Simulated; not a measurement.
# Zone-centre phonons of ScB₂ at 3 GPa: input and output

These are results of DFT PBEsol, scalar-relativistic, plane waves, PAW, not measurements.

Launched with:
```bash
dft run input.yaml --threads 1 --pin off --max-ram 3072MiB --backend cpu --events-out ev --progress --plain --runs-dir out
```

Input (bare energies are in eV):
```yaml
crystal:
  lattice:
    - [3.1113914357, 0.0, 0.0]
    - [-1.5556957179, 2.6945440244, 0.0]
    - [0.0, 0.0, 3.4676105165]
  atoms:
    - { symbol: Sc, position: [0.0, 0.0, 0.0] }
    - { symbol: B, position: [0.3333333333, 0.6666666667, 0.5] }
    - { symbol: B, position: [0.6666666667, 0.3333333333, 0.5] }
basis:
  ecutwfc: 420
kpoints:
  mp_grid: { grid: [18, 18, 12] }
hamiltonian:
  xc: pbesol
scf:
  occupations: { method: fermi_dirac, width: 0.15 }
output:
  eigenvalues: true
phonons:
  method: dfpt
  eigenvectors: true
```

The end of the output:
```
--- Phonons (Γ-DFPT): 4 representative perturbations + reference, on 637 of 3888 k-points (Σ response iterations 12) ---
  k mesh reduced under 4 symmetry operations, with k and −k counted as one. Each operation leaves every solved displacement unchanged or reverses it
  ASR residual: 2.535e-4 → 0.000e0 eV/Å²; symmetrization residual: 1.297e-6 eV/Å²
  ASR residual per site (eV/Å²): 2.53e-4 7.58e-6 7.58e-6
  Γ frequencies (cm⁻¹): 0.00 0.00 0.00 433.62 433.62 447.92 622.59 794.23 794.23
  non-analytic LO–TO correction: not included (Born effective charges unavailable; polar crystals: no LO–TO splitting at Γ)
```

Time: 71 s on 1 thread of Arm Neoverse V2 (shared host), peak memory 1.1 GiB.

In a metal, frequencies and elastic constants depend on the k mesh and the smearing, soft modes and shear constants most.